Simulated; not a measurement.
Wanted: the native input for a run.

```
Task                : relaxation of cell and atoms
Functional          : PBE
Potentials or basis : built-in PAW
Cutoff              : 420 eV (not typed: the program's choice for these potentials)
k mesh              : 6 × 6 × 6
Occupations         : fermi-dirac, width 0.05 eV
Spin                : collinear spin, ferromagnetic start
Starting moments    : [1.0, 0.0, 0.0, 0.0] μB
```

YbAl3:

```
Yb Al
1.0
     4.29210    0.00000    0.00000
     0.00000    4.29210    0.00000
     0.00000    0.00000    4.29210
Yb Al
1 3
Direct
  0.00000 0.00000 0.00000
  0.50000 0.00000 0.50000
  0.50000 0.50000 0.00000
  0.00000 0.50000 0.50000
```

The cell comes from a database or a generator and needn't be the stable form of this composition.

The input as run:

input.yaml

```yaml
crystal:
  lattice:
    - [4.2921, 0.0, 0.0]
    - [0.0, 4.2921, 0.0]
    - [0.0, 0.0, 4.2921]
  atoms:
    - { symbol: Yb, position: [0.0, 0.0, 0.0], spin: 1.0 }
    - { symbol: Al, position: [0.5, 0.0, 0.5] }
    - { symbol: Al, position: [0.5, 0.5, 0.0] }
    - { symbol: Al, position: [0.0, 0.5, 0.5] }
hamiltonian:
  xc: pbe
  pseudopotentials: { kind: paw }
magnetization:
  spin_polarized: true
kpoints:
  mp_grid: { grid: [6, 6, 6] }
scf:
  occupations: { method: fermi_dirac, width: 0.05 }
output:
  forces: true
  stress: true
  eigenvalues: true
relax:
  f_tol: 0.01
  max_steps: 40
  cell: { stress_tol: 0.05 }
```

Potentials or basis: built-in PAW.

Launch:

```bash
$ dft run input.yaml --threads 2 --pin off --max-ram 5632MiB --backend cpu --events-out ev --progress --plain --runs-dir out
```

It gave:

```yaml
Relaxed_volume: 18.92 Å³/atom
Relaxed_cell: a = 4.230 Å, b = 4.230 Å, c = 4.230 Å, α = 90.00°, β = 90.00°, γ = 90.00°
Space_group_after_relaxing_to_0.05_Å: Pm-3m (No. 221)
Energy_gained_by_relaxing: 7.7 meV/atom
Ionic_steps: 5
Pressure_after_relaxing: 0.0 GPa
Band_gap_on_the_k_mesh: none (metal or under the smearing width)
Net_moment: 0.00 μB per cell
Absolute_moment: 0.00 μB per cell
```

Caveat: the plane-wave basis is chosen anew once the cell has moved, so the energies of steps on either side of that aren't comparable; spin-orbit coupling is left out, which moves the levels of the heavy elements; without U or exact exchange the f levels are misplaced, which can close gaps and shift moments and volumes; the starting moments weren't kept.

It took 15 s on 2 threads of Arm Neoverse V1, on a shared host, peak memory 0.38 GiB.
